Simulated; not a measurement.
AlGaN2: course of a relaxation

All numbers below come from DFT LDA, scalar-relativistic, plane waves, PAW. (420 eV cutoff, 12×12×6 k-mesh, Gaussian smearing of 0.02 eV, no spin polarisation)

What was changed: equal strain along all axes, cell held, atoms relaxed: -6.0 %.

Command:

```bash
dft run input.yaml --threads 1 --pin off --max-ram 2560MiB --backend cpu --events-out ev --progress --plain --runs-dir out
```

Input:

```yaml
crystal:
  lattice:
    - [2.9322378971, 0.0, 0.0]
    - [-1.4661189486, 2.5393925088, 0.0]
    - [0.0, 0.0, 4.7489672316]
  atoms:
    - { symbol: Al, position: [0.0, 0.0, 1.000078876] }
    - { symbol: Ga, position: [0.6666666667, 0.3333333333, 0.4966006063] }
    - { symbol: "N", position: [0.6666666667, 0.3333333333, 0.1122398407] }
    - { symbol: "N", position: [0.0, 0.0, 0.6274806869] }
basis:
  ecutwfc: 420
kpoints:
  mp_grid: { grid: [12, 12, 6] }
hamiltonian:
  xc: lda
scf:
  occupations: { method: gaussian, width: 0.02 }
output:
  forces: true
  stress: true
  eigenvalues: true
  write_density: true
  write_potential: true
  elf: true
  volumetric_format: npy
relax:
  adjacent_minimum: "off"
  f_tol: 0.008
  max_steps: 40
```

F is the free energy.

Steps:

```csv
step,F − F(1) (eV),largest force component (eV/Å)
1,0.0000,0.081
2,-0.0002,0.041
3,-0.0003,0.002
4,-0.0003,0.002
```

Relaxed structure:

```cif
data_structure
_symmetry_space_group_name_H-M 'P 1'
_symmetry_Int_Tables_number 1
_cell_length_a 2.9322
_cell_length_b 2.9322
_cell_length_c 4.7490
_cell_angle_alpha 90.000
_cell_angle_beta 90.000
_cell_angle_gamma 120.000
_cell_volume 35.36
loop_
_atom_site_label
_atom_site_type_symbol
_atom_site_fract_x
_atom_site_fract_y
_atom_site_fract_z
_atom_site_occupancy
Al1 Al 0.00000 0.00000 0.00045 1
Ga1 Ga 0.66667 0.33333 0.49620 1
N1 N 0.66667 0.33333 0.11176 1
N2 N 0.00000 0.00000 0.62799 1
```

The structure is trigonal, space group P3m1 (No. 156). Conventional cell: a = 2.932 Å, b = 2.932 Å, c = 4.749 Å, α = 90.00°, β = 90.00°, γ = 120.00°. Al (site symmetry 3m) is surrounded by 4 N at 1.77 Å. Around Ga (site symmetry 3m) lie 4 N at 1.80 to 1.83 Å. Around N (site symmetry 3m) lie 3 Al at 1.77 Å and 1 Ga at 1.83 Å. Around N (site symmetry 3m) lie 1 Al at 1.77 Å and 3 Ga at 1.80 Å.

The run converged. It took 24 s on 1 thread of Oxide Virtual Turin-like Processor (Zen 5) (shared host), peak memory 0.42 GiB.